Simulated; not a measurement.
**How much do the gradients of Ca₄Al₆WO₁₆ depend on the method?**

Cell: a structure deposited in the COD, ions relaxed with PBE at fixed cell.

Space group I-43m (No. 217); a = 9.2900 Å.

| site | Wyckoff | site symmetry | x | y | z |
| --- | --- | --- | --- | --- | --- |
| Ca | 8c | .3m | 0.2467 | 0.2467 | 0.2467 |
| Al | 12d | -4.. | 0.2500 | 0.5000 | 0.0000 |
| W | 2a | -43m | 0.0000 | 0.0000 | 0.0000 |
| O12 | 24g | ..m | 0.1517 | 0.4496 | 0.1517 |
| O24 | 8c | .3m | 0.3891 | 0.3891 | 0.3891 |

One atom of each set is listed; the run and its k-mesh use a cell of 27 atoms with edges of 8.05, 8.05, 8.05 Å.

First run. Computed with an electronic-structure code: DFT, PBE, plane waves and PAW, scalar-relativistic, 420 eV cutoff, Γ-centred 4×4×4 k-points, Fermi–Dirac smearing 0.02 eV.

```tsv
site	V_zz (10²¹ V/m²)	η
Ca	4.34	0.00
Al	0.99	0.00
O12	2.84	0.48
O24	1.32	0.00
```

Second run. The same atoms and settings, except that spin–orbit coupling is included (fully relativistic PAW files).

(1) Given the first result, estimate the second.

Results:

(1) 

| site | V_zz | η | change of V_zz |
| --- | --- | --- | --- |
| Ca | 4.34 | 0.00 | 0.00 |
| Al | 0.99 | 0.00 | 0.00 |
| O12 | 2.85 | 0.48 | +0.01 |
| O24 | 1.34 | 0.00 | +0.02 |

No V_zz moves by more than 0.02. In per cent, |V_zz| changes by 0 on Ca, 0 on Al, 0 to +1 on O (all sites that start above 0.5). Sites without a gradient aren't listed.

At this cell the principal stresses reach 5 GPa in size with PBE, which can matter for small gradients. The database positions were far from equilibrium, so the relaxed structure may not be the compound's real one.

Run times: of two timed runs behind this (inputs of 27 atoms), the shorter took 90 s of wall time and the longer 4.5 min, on one thread of Intel Xeon Platinum 8559C (Emerald Rapids). Launch command: `dft run input.yaml --threads 1 --pin off --max-ram 3072MiB --backend cpu --events-out ev --progress --plain --runs-dir out`. The hosts were shared with other jobs. The program was a development build.
